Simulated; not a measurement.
A plane-wave DFT run (scalar-relativistic PAW potentials unless the input names others): input and command.

```yaml
crystal:
  lattice:
    - [-5.4423087469, -5.4423087469, 5.4423087469]
    - [5.4423087469, 5.4423087469, 5.4423087469]
    - [-5.4423087469, 5.4423087469, -5.4423087469]
  atoms:
    - { symbol: Zn, position: [0.2153836394, 0.5, 0.2153836394], spin: 0.091 }
    - { symbol: Zn, position: [0.4683680791, 0.5, 0.0] }
    - { symbol: Zn, position: [0.2153836394, 0.7153836394, 0.0], spin: 0.091 }
    - { symbol: Zn, position: [0.7846163606, 0.5, 0.7846163606], spin: 0.091 }
    - { symbol: Zn, position: [0.5, 0.75, 0.75] }
    - { symbol: Zn, position: [0.25, 0.0, 0.75] }
    - { symbol: Zn, position: [0.0, 0.5, 0.4683680791] }
    - { symbol: Zn, position: [0.75, 0.75, 0.5] }
    - { symbol: Zn, position: [0.5316319209, 0.0316319209, 0.5316319209] }
    - { symbol: Zn, position: [0.25, 0.25, 0.5] }
    - { symbol: Zn, position: [0.0, 0.7153836394, 0.2153836394], spin: 0.091 }
    - { symbol: Zn, position: [0.75, 0.0, 0.25] }
    - { symbol: Zn, position: [0.5, 0.25, 0.25] }
    - { symbol: Zn, position: [0.0, -0.0316319209, 0.0] }
    - { symbol: Zn, position: [0.7846163606, 0.2846163606, 0.0], spin: 0.091 }
    - { symbol: Zn, position: [0.0, 0.2846163606, 0.7846163606], spin: 0.091 }
    - { symbol: S, position: [0.0, 0.2081297932, 0.0], spin: 0.091 }
    - { symbol: S, position: [0.2342204595, 0.2465255094, 0.7465255094] }
    - { symbol: S, position: [0.0, 0.5, 0.7081297932], spin: 0.091 }
    - { symbol: S, position: [0.5123050498, 0.2657795405, 0.5123050498] }
    - { symbol: S, position: [0.2534744906, 0.5, 0.4876949502] }
    - { symbol: S, position: [0.0, 0.7534744906, 0.4876949502] }
    - { symbol: S, position: [0.7465255094, 0.2465255094, 0.2342204595] }
    - { symbol: S, position: [0.4876949502, 0.5, 0.2534744906] }
    - { symbol: S, position: [0.2918702068, 0.7918702068, 0.2918702068], spin: 0.091 }
    - { symbol: S, position: [0.0, -0.0123050498, 0.2534744906] }
    - { symbol: S, position: [0.7081297932, 0.5, 0.0], spin: 0.091 }
    - { symbol: S, position: [0.4876949502, 0.7534744906, 0.0] }
    - { symbol: S, position: [0.2534744906, -0.0123050498, 0.0] }
    - { symbol: S, position: [0.7465255094, 0.7342204595, 0.7465255094] }
    - { symbol: S, position: [0.5123050498, 0.0123050498, 0.7657795405] }
    - { symbol: S, position: [0.7657795405, 0.0123050498, 0.5123050498] }
    - { symbol: "N", position: [0.0, 0.5, 0.0], spin: 0.091 }
  host:
    lattice:
      - [0.0, 2.7211543734, 2.7211543734]
      - [2.7211543734, 0.0, 2.7211543734]
      - [2.7211543734, 2.7211543734, 0.0]
    atoms:
      - { symbol: Zn, position: [0.0, 0.0, 0.0] }
      - { symbol: S, position: [0.25, 0.25, 0.25] }
total_charge: -2
basis:
  ecutwfc: 420
  xc_grid: 2
kpoints:
  mp_grid: { grid: [3, 3, 3], shift: [0.0, 0.0, 0.0] }
hamiltonian:
  xc: pbe
scf:
  max_iter: 50
output:
  forces: true
  eigenvalues: true
magnetization:
  spin_polarized: true
```

```bash
dft run input.yaml --threads 4 --pin off --max-ram 8192MiB --backend cpu --events-out ev --progress --plain --runs-dir out
```

**Question.** What is wrong with this input?

**Answer.** The program refuses it, because of no occupation method (scf.occupations: {"method": "gaussian", "width": 0.01} → not typed). With the sound run's settings it is accepted.

Abridged log:
```
Error: YAML parse error: `scf.occupations.method` is required: fixed only where the cell keeps a band gap throughout the run, explicit beside scf.occupations.values (under evaluate: without them), else a smearing such as fermi_dirac (scf.occupations.width is optional; its entry in the input reference gives the default)
```